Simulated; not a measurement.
Input of a run:

Contents of input.yaml:

```yaml
crystal:
  lattice:
    - [4.178357, 0.0, 0.0]
    - [0.0, 4.178357, 0.0]
    - [0.0, 0.0, 5.984423]
  atoms:
    - { symbol: Se, position: [0.002987, 0.50395, 0.760976] }
    - { symbol: Se, position: [0.492744, -0.004748, 0.236949] }
    - { symbol: Ti, position: [-0.001624, -0.000186, 0.003863] }
    - { symbol: Ti, position: [0.500825, 0.502985, 0.005702] }
hamiltonian:
  xc: pbe
  pseudopotentials: { kind: paw }
kpoints:
  mp_grid: { grid: [7, 7, 5] }
scf:
  occupations: { method: fermi_dirac, width: 0.05 }
output:
  forces: true
  stress: true
  eigenvalues: true
```

Potentials or basis: built-in PAW.

Run with:

```bash
$ dft run input.yaml --threads 2 --pin off --max-ram 5120MiB --backend cpu --events-out ev --progress --plain --runs-dir out
```

Question: Predict the pressure.

Answer: 0.2 GPa.

Question: What does it give for the band gap on the k mesh?

Answer: None (metal or under the smearing width).

Forces in eV/Å, atoms in the order of the input:
```
Se  -0.081 -0.129  0.205
Se   0.219  0.292  0.389
Ti  -0.151  0.153 -0.257
Ti   0.013 -0.315 -0.337
```

Run time: the PBE single point behind this (4 atoms in its input) took 30 s of wall time on 2 threads of Intel Xeon at 2.5 GHz (Skylake/Cascade Lake), with a peak memory of 0.61 GiB. The host was shared, so the time is rough. The program was a development build.
